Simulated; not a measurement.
# Al2O3: how settings move the results

An exercise on one series of results from a longer session: the logs are not shown, and one member is left open.

Computed with an electronic-structure code (DFT LDA, scalar-relativistic, plane waves, PAW, unless a step's input says otherwise).

## The starting structure

Symmetry: R3m, No. 160, trigonal system. The conventional cell has a = 3.002 Å, b = 3.002 Å, c = 17.300 Å, α = 90.00°, β = 90.00°, γ = 120.00°. Al (site symmetry 3m) has 6 O at 1.96 to 1.98 Å in its first shell of neighbours. Around Al (site symmetry 3m) lie 5 O at 1.73 to 1.96 Å. O (site symmetry 3m) has 3 Al at 1.73 Å in its first shell of neighbours. O (site symmetry 3m) has 4 Al at 1.92 to 1.98 Å in its first shell of neighbours. O (site symmetry 3m) is surrounded by 4 Al at 1.96 Å.

As a file:

```cif
data_structure
_symmetry_space_group_name_H-M 'P 1'
_symmetry_Int_Tables_number 1
_cell_length_a 6.0215
_cell_length_b 6.0215
_cell_length_c 6.0215
_cell_angle_alpha 28.866
_cell_angle_beta 28.866
_cell_angle_gamma 28.866
_cell_volume 45.00
loop_
_atom_site_label
_atom_site_type_symbol
_atom_site_fract_x
_atom_site_fract_y
_atom_site_fract_z
_atom_site_occupancy
Al1 Al 0.80706 0.80706 0.80706 1
Al2 Al 0.30674 0.30674 0.30674 1
O1 O 0.97183 0.97183 0.97183 1
O2 O 0.41788 0.41788 0.41788 1
O3 O 0.19349 0.19349 0.19349 1
```

The structure comes from the Materials Project (structure only); it is used as listed.

Set-up of the first run:

input.yaml

```yaml
crystal:
  lattice:
    - [1.500843248, 0.8665122532, 5.76671378]
    - [-1.500843248, 0.8665122532, 5.76671378]
    - [0.0, -1.7330245065, 5.76671378]
  atoms:
    - { symbol: Al, position: [0.80706128, 0.80706128, 0.80706128] }
    - { symbol: Al, position: [0.30673961, 0.30673961, 0.30673961] }
    - { symbol: O, position: [0.97182741, 0.97182741, 0.97182741] }
    - { symbol: O, position: [0.41787587, 0.41787587, 0.41787587] }
    - { symbol: O, position: [0.19349481, 0.19349481, 0.19349481] }
basis:
  ecutwfc: 420
kpoints:
  mp_grid: { grid: [6, 6, 6] }
hamiltonian:
  xc: lda
scf:
  occupations: { method: gaussian, width: 0.1 }
output:
  forces: true
  stress: true
  eigenvalues: true
```

Started as:

```
dft run input.yaml --threads 1 --pin off --max-ram 2560MiB --backend cpu --events-out ev --progress --plain --runs-dir out
```

Steps of the session up to this table: Quick check of gap, pressure and forces; The base run, for reference; Plane-wave cutoff set to 150 eV; Plane-wave cutoff: 200 eV; Plane-wave cutoff: 250 eV; Plane-wave cutoff set to 300 eV; Plane-wave cutoff set to 350 eV; Plane-wave cutoff set to 380 eV; Plane-wave cutoff: 460 eV; Plane-wave cutoff: 520 eV; Plane-wave cutoff: 600 eV; Plane-wave cutoff set to 700 eV; Plane-wave cutoff set to 850 eV.

One table of the session follows, with a row left open; its other results are not shown here.

It belongs to the step «The sweep of the plane-wave cutoff side by side». 

| cutoff (eV) | ΔE (meV/atom) | pressure (GPa) | largest change of a force component (eV/Å) | gap on the mesh (eV) |
| --- | --- | --- | --- | --- |
| 150 | 12559 | -5.01 | 0.885 | 2.252 |
| 200 | 4266 | 10.84 | 0.138 | 3.271 |
| 250 | 1194 | -0.46 | 0.087 | 4.083 |
| 300 | 306 | -4.91 | 0.019 | 4.180 |
| 350 | 71.2 | -4.39 | 0.012 | 4.192 |
| 380 | 26.2 | -4.02 | 0.005 | 4.215 |
| 420 | ? | ? | ? | ? |
| 460 | 1.33 | -3.90 | 0.000 | 4.220 |
| 520 | 0.64 | -3.89 | 0.000 | 4.220 |
| 600 | 0.47 | -3.90 | 0.000 | 4.220 |
| 700 | 0.37 | -3.91 | 0.000 | 4.220 |
| 850 | 0.00 | -3.91 | 0.000 | 4.220 |

Q: Estimate the row for cutoff (eV) = 420 from the others.

Worked estimate for «ΔE (meV/atom)». A straight line through the neighbours (380, 26.2) and (460, 1.33) gives 26.2 + (1.33 − 26.2) × (420 − 380) / (460 − 380) = 13.77; a parabola fitted to 4 rows on both sides gives 8.29.

As computed: ΔE (meV/atom): 5.76; pressure (GPa): -3.91; largest change of a force component (eV/Å): 0.001; gap on the mesh (eV): 4.217. In «ΔE (meV/atom)» the line misses by +8.01 and the parabola by +2.53.

To keep in mind: Warnings in the runs' records: cutoff below recommended.

Timing: 13 of the runs behind this (LDA single point; inputs of 5 atoms) took 2.4 to 40 s of wall time each (median 5 s), on one thread of Intel Xeon 6975P-C (Granite Rapids) or Intel Xeon at 2.5 GHz (Skylake/Cascade Lake). The hosts were shared, so the times are rough. The program was a development build.
